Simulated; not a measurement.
## How the vibrations of TiCo3 change with volume

These are results of an electronic-structure code, DFT PBEsol, scalar-relativistic, plane waves, PAW, not measurements. Cutoff 420 eV, 12×12×12 k-points (Γ-centred), Gaussian smearing of 0.20 eV. Collinear spin, site moments -0.1, 0.2, 0.2, 0.2 μB. Phonons by linear response, acoustic sum rule imposed.

Relaxed structure:
```
Ti Co
1.0
     3.52873    0.00000    0.00000
     0.00000    3.52873    0.00000
     0.00000    0.00000    3.52873
Ti Co
1 3
Direct
  0.00000 0.00000 0.00000
  0.00000 0.50000 0.50000
  0.50000 0.00000 0.50000
  0.50000 0.50000 0.00000
```

In a metal, frequencies depend on the k mesh and the smearing, soft modes most.

Cells at 0.98 and 1.02 times the equilibrium volume were relaxed in shape and atoms as far as symmetry leaves them free; γ = −d ln ν / d ln V, modes matched by rank.

Problem. Give the optical frequencies at Γ (cm⁻¹) at the three volumes and the mode Grüneisen parameters.

Solution.
```
0.98 V    V  1.02 V     γ  degeneracy
   213  205     197  1.92           3
   236  228     219  1.85           3
   304  293     282  1.92           3
```

Problem. What pressures hold the two strained cells, and what bulk modulus follows?

Solution. 4.89 GPa at 0.98 V and -4.19 GPa at 1.02 V, so B = −dP/d ln V ≈ 227 GPa.

Wall-clock times, where recorded: PBEsol single point (2 runs, 4 atoms), 15 s each; PBEsol cell relaxation (4 atoms), 32 s; PBEsol phonon run (3 runs), 2.4 to 3.2 min each. They ran on 2 threads of Intel Xeon 6975P-C (Granite Rapids) or virtual AMD Turin (Zen 5). Each time covers all that its run computed. The hosts were shared, and the program was a development build.
